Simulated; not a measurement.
# P on a Si site in SiO2

All numbers below come from DFT PBE, scalar-relativistic, plane waves, PAW. Settings: 420 eV cutoff, 2×2×2 k-mesh, Gaussian smearing of 0.01 eV, collinear spin in charge 0 alone.

Host crystal, relaxed:

```cif
data_structure
_symmetry_space_group_name_H-M 'P 1'
_symmetry_Int_Tables_number 1
_cell_length_a 5.1203
_cell_length_b 5.1203
_cell_length_c 5.1203
_cell_angle_alpha 121.211
_cell_angle_beta 121.211
_cell_angle_gamma 87.915
_cell_volume 93.12
loop_
_atom_site_label
_atom_site_type_symbol
_atom_site_fract_x
_atom_site_fract_y
_atom_site_fract_z
_atom_site_occupancy
Si1 Si 0.00000 0.00000 0.00000 1
Si2 Si 0.75000 0.25000 0.50000 1
O1 O 0.37500 0.21748 0.34248 1
O2 O 0.96748 0.62500 0.84248 1
O3 O 0.78252 0.12500 0.15752 1
O4 O 0.87500 0.03252 0.65752 1
```

Supercell of 48 atoms, rows in host cell vectors: 0 -2 -2; -2 0 -2; 2 2 2. Atoms relax at the host's cell, keeping the symmetry that the supercell leaves at the site. The cell is small, so energies carry finite-size errors of tenths of an eV. The host's Kohn–Sham gap is 5.74 eV. Atoms are taken from and returned to the elements' standard states. Charged cells are corrected for image charges with the computed static dielectric tensor (mean 4.0) and aligned with the host's potential at far atoms (alignment terms reach 0.05 eV; the program doubts the alignment in some charges, where it is up to 0.00 eV). No band-filling term is added, and the Fermi level counts from the host's valence band top.

Defect: P on a Si site at (0.000, 0.000, 0.000) of the host cell.

Problem. What is the formation energy of the neutral defect?

Solution. 5.81 eV.

Problem. Does the neutral defect carry a moment, and how do its surroundings relax?

Solution. It changes the cell's moment by 0.75 μB (a fraction, from partly filled bands). The nearest neighbours before are 4 O at 1.63 Å; after relaxation the atoms near the site are 4 O at 1.62 Å; the largest move is 0.07 Å.

Problem. Charges +1, 0, -1 were computed. Which is stable where in the gap?

Solution. Among the charges computed the stable one is +1 at the valence band top, changing to -1 at 5.31 eV. In charge 0 the cell has partly filled bands: a level of the defect may be part filled, the carrier may sit in the host's bands, or levels may cross between the k points, so transitions that involve it are doubtful. Levels between neighbouring charges: (+1/0) 5.56 eV, (0/-1) 5.06 eV.

Run times: 7 of the runs behind this (inputs of 2 to 48 atoms) needed 1.4 s to 4.3 min of wall time each (median 39 s), on 1 to 4 threads of Arm Neoverse V1 (where recorded). For example: PBE single point, 12 s on 4 threads; PBE relaxation (3 runs), 2.4 to 4.3 min each on 4 threads. Launch command of the longest: `dft run input.yaml --threads 4 --pin off --max-ram 10240MiB --backend cpu --events-out ev --progress --plain --runs-dir out`. This isn't a like-for-like benchmark. Some machines were shared, so the times are rough. The program was a development build.
